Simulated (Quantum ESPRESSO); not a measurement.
A run of Quantum ESPRESSO 7.5:

Contents of pw.in:

```
&CONTROL
  calculation = 'scf'
  prefix = 'pwscf'
  outdir = './tmp'
  pseudo_dir = './pseudo'
  tprnfor = .true.
  tstress = .true.
  disk_io = 'low'
/
&SYSTEM
  ibrav = 0
  celldm(1) = 8
  nat = 2
  ntyp = 2
  ecutwfc = 84
  nbnd = 23
  occupations = 'smearing'
  smearing = 'fd'
  degauss = 0.00367493
/
&ELECTRONS
  conv_thr = 4d-10
  electron_maxstep = 120
  mixing_beta = 0.5
/
ATOMIC_SPECIES
Au   196.9666 Au.upf
Ti    47.8670 Ti.upf
CELL_PARAMETERS alat
  0.7054526975717   0.0000000000000   0.0000000000000
 -0.3527263487859   0.6109399572609   0.0000000000000
  0.0000000000000   0.0000000000000   1.0757308483270
ATOMIC_POSITIONS crystal
Au     0.3333333333    0.6666666667    0.5000000000
Ti     0.0000000000    0.0000000000    0.0000000000
K_POINTS automatic
10 10 6 0 0 0
```

bands.in

```
&CONTROL
  calculation = 'bands'
  prefix = 'pwscf'
  outdir = './tmp'
  pseudo_dir = './pseudo'
  disk_io = 'low'
  verbosity = 'high'
/
&SYSTEM
  ibrav = 0
  celldm(1) = 8
  nat = 2
  ntyp = 2
  ecutwfc = 84
  nbnd = 23
  occupations = 'smearing'
  smearing = 'fd'
  degauss = 0.00367493
/
&ELECTRONS
  conv_thr = 1d-08
  electron_maxstep = 120
  mixing_beta = 0.5
  diago_full_acc = .true.
  startingwfc = 'random'
/
ATOMIC_SPECIES
Au   196.9666 Au.upf
Ti    47.8670 Ti.upf
CELL_PARAMETERS alat
  0.7054526975717   0.0000000000000   0.0000000000000
 -0.3527263487859   0.6109399572609   0.0000000000000
  0.0000000000000   0.0000000000000   1.0757308483270
ATOMIC_POSITIONS crystal
Au     0.3333333333    0.6666666667    0.5000000000
Ti     0.0000000000    0.0000000000    0.0000000000
K_POINTS crystal
60
 0.0000000000  0.0000000000  0.0000000000 1
 0.0714285714  0.0000000000  0.0000000000 1
 0.1428571429  0.0000000000  0.0000000000 1
 0.2142857143  0.0000000000  0.0000000000 1
 0.2857142857  0.0000000000  0.0000000000 1
 0.3571428571  0.0000000000  0.0000000000 1
 0.4285714286  0.0000000000  0.0000000000 1
 0.5000000000  0.0000000000  0.0000000000 1
 0.4583333333  0.0833333333  0.0000000000 1
 0.4166666667  0.1666666667  0.0000000000 1
 0.3750000000  0.2500000000  0.0000000000 1
 0.3333333333  0.3333333333  0.0000000000 1
 0.2962962963  0.2962962963  0.0000000000 1
 0.2592592593  0.2592592593  0.0000000000 1
 0.2222222222  0.2222222222  0.0000000000 1
 0.1851851852  0.1851851852  0.0000000000 1
 0.1481481481  0.1481481481  0.0000000000 1
 0.1111111111  0.1111111111  0.0000000000 1
 0.0740740741  0.0740740741  0.0000000000 1
 0.0370370370  0.0370370370  0.0000000000 1
 0.0000000000  0.0000000000  0.0000000000 1
 0.0000000000  0.0000000000  0.1250000000 1
 0.0000000000  0.0000000000  0.2500000000 1
 0.0000000000  0.0000000000  0.3750000000 1
 0.0000000000  0.0000000000  0.5000000000 1
 0.0625000000  0.0000000000  0.5000000000 1
 0.1250000000  0.0000000000  0.5000000000 1
 0.1875000000  0.0000000000  0.5000000000 1
 0.2500000000  0.0000000000  0.5000000000 1
 0.3125000000  0.0000000000  0.5000000000 1
 0.3750000000  0.0000000000  0.5000000000 1
 0.4375000000  0.0000000000  0.5000000000 1
 0.5000000000  0.0000000000  0.5000000000 1
 0.4666666667  0.0666666667  0.5000000000 1
 0.4333333333  0.1333333333  0.5000000000 1
 0.4000000000  0.2000000000  0.5000000000 1
 0.3666666667  0.2666666667  0.5000000000 1
 0.3333333333  0.3333333333  0.5000000000 1
 0.3030303030  0.3030303030  0.5000000000 1
 0.2727272727  0.2727272727  0.5000000000 1
 0.2424242424  0.2424242424  0.5000000000 1
 0.2121212121  0.2121212121  0.5000000000 1
 0.1818181818  0.1818181818  0.5000000000 1
 0.1515151515  0.1515151515  0.5000000000 1
 0.1212121212  0.1212121212  0.5000000000 1
 0.0909090909  0.0909090909  0.5000000000 1
 0.0606060606  0.0606060606  0.5000000000 1
 0.0303030303  0.0303030303  0.5000000000 1
 0.0000000000  0.0000000000  0.5000000000 1
 0.5000000000  0.0000000000  0.5000000000 1
 0.5000000000  0.0000000000  0.4000000000 1
 0.5000000000  0.0000000000  0.3000000000 1
 0.5000000000  0.0000000000  0.2000000000 1
 0.5000000000  0.0000000000  0.1000000000 1
 0.5000000000  0.0000000000  0.0000000000 1
 0.3333333333  0.3333333333  0.0000000000 1
 0.3333333333  0.3333333333  0.1250000000 1
 0.3333333333  0.3333333333  0.2500000000 1
 0.3333333333  0.3333333333  0.3750000000 1
 0.3333333333  0.3333333333  0.5000000000 1
```

Potentials or basis: PseudoDojo 0.4.1 SR PBEsol standard.

Command:

```sh
$ OMP_NUM_THREADS=1 mpirun -n 2 pw.x -nk 2 -in pw.in > pw.out
$ OMP_NUM_THREADS=1 mpirun -n 2 pw.x -nk 2 -in bands.in > bands.out
```

Hardware: 2 MPI ranks on Intel(R) Xeon(R) 6975P-C (Granite Rapids), with other jobs on the host.

Task: Estimate the wall time of this run.

Result: It took 29 s on 2 MPI ranks on Intel(R) Xeon(R) 6975P-C (Granite Rapids) (shared host), peak memory 0.2 GiB a rank. Counts: scf iterations 11, k pools 2, bands 23, k points 56, g dense 24711.
